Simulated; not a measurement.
## Relaxation of NbAs2

Theory: DFT PBEsol, scalar-relativistic, plane waves, PAW. Run with 420 eV cutoff, 12×12×6 k-mesh, Gaussian smearing of 0.10 eV, no spin polarisation.

What was changed: relaxed at 8 GPa.

Other phases may be more stable at this pressure.

Command:

```bash
dft run input.yaml --threads 1 --pin off --max-ram 2560MiB --backend cpu --events-out ev --progress --plain --runs-dir out
```

Input:

```yaml
crystal:
  lattice:
    - [4.5921382768, -1.6480901053, 0.0029215954]
    - [4.5921382768, 1.6480901053, 0.0029215954]
    - [-3.7515566754, 0.0, 6.6510212752]
  atoms:
    - { symbol: Nb, position: [0.1570051651, 0.1570051651, 0.1955262165] }
    - { symbol: Nb, position: [0.8429948349, 0.8429948349, 0.8044737835] }
    - { symbol: As, position: [0.4053943469, 0.4053943469, 0.1096983138] }
    - { symbol: As, position: [0.5946056531, 0.5946056531, 0.8903016862] }
    - { symbol: As, position: [0.8592880712, 0.8592880712, 0.4720551795] }
    - { symbol: As, position: [0.1407119288, 0.1407119288, 0.5279448205] }
basis:
  ecutwfc: 420
kpoints:
  mp_grid: { grid: [12, 12, 6] }
hamiltonian:
  xc: pbesol
scf:
  occupations: { method: gaussian, width: 0.1 }
output:
  forces: true
  stress: true
  eigenvalues: true
relax:
  adjacent_minimum: "off"
  f_tol: 0.008
  max_steps: 50
  cell: { stress_tol: 0.08, p_target: 8.0 }
```

F is the free energy. Steps run on the plane waves of an earlier cell, but the last one, and at times one on the way, on a freshly chosen basis, so a repeated geometry can differ a little in energy. The relaxation lowers the enthalpy F + PV at the target pressure, so F itself can rise.

Steps:

| step | F − F(1) (eV) | largest force component (eV/Å) | V (Å³/atom) | P (GPa) |
| --- | --- | --- | --- | --- |
| 1 | 0.0000 | 0.140 | 16.785 | 8.68 |
| 2 | 0.0112 | 0.187 | 16.774 | 7.66 |
| 3 | -0.0158 | 0.013 | 16.823 | 7.85 |
| 4 | -0.0107 | 0.004 | 16.805 | 8.02 |
| 5 | -0.0107 | 0.004 | 16.805 | 8.02 |

Relaxed structure:

```yaml
crystal:
  lattice:
    - [4.60740, -1.64402, 0.00673]
    - [4.60740, 1.64402, 0.00673]
    - [-3.75851, 0.00000, 6.65026]
  atoms:
    - { symbol: Nb, position: [0.15708, 0.15708, 0.19529] }
    - { symbol: Nb, position: [0.84292, 0.84292, 0.80471] }
    - { symbol: As, position: [0.40559, 0.40559, 0.11191] }
    - { symbol: As, position: [0.59441, 0.59441, 0.88809] }
    - { symbol: As, position: [0.85990, 0.85990, 0.47241] }
    - { symbol: As, position: [0.14010, 0.14010, 0.52759] }
```

It takes space group C2/m (No. 12, monoclinic). The conventional cell has a = 9.215 Å, b = 3.288 Å, c = 7.639 Å, α = 90.00°, β = 119.39°, γ = 90.00°. Around Nb (site symmetry m) lie 8 As at 2.61 to 2.69 Å and 1 Nb at 2.97 Å. Around As (site symmetry m) lie 5 Nb at 2.65 to 2.69 Å and 3 As at 2.98 to 3.01 Å. As (site symmetry m) is surrounded by 1 As at 2.40 Å and 3 Nb at 2.61 to 2.62 Å.

The run converged. It took 5.9 min on 1 thread of Arm Neoverse V1, with other jobs on the host, peak memory 1 GiB.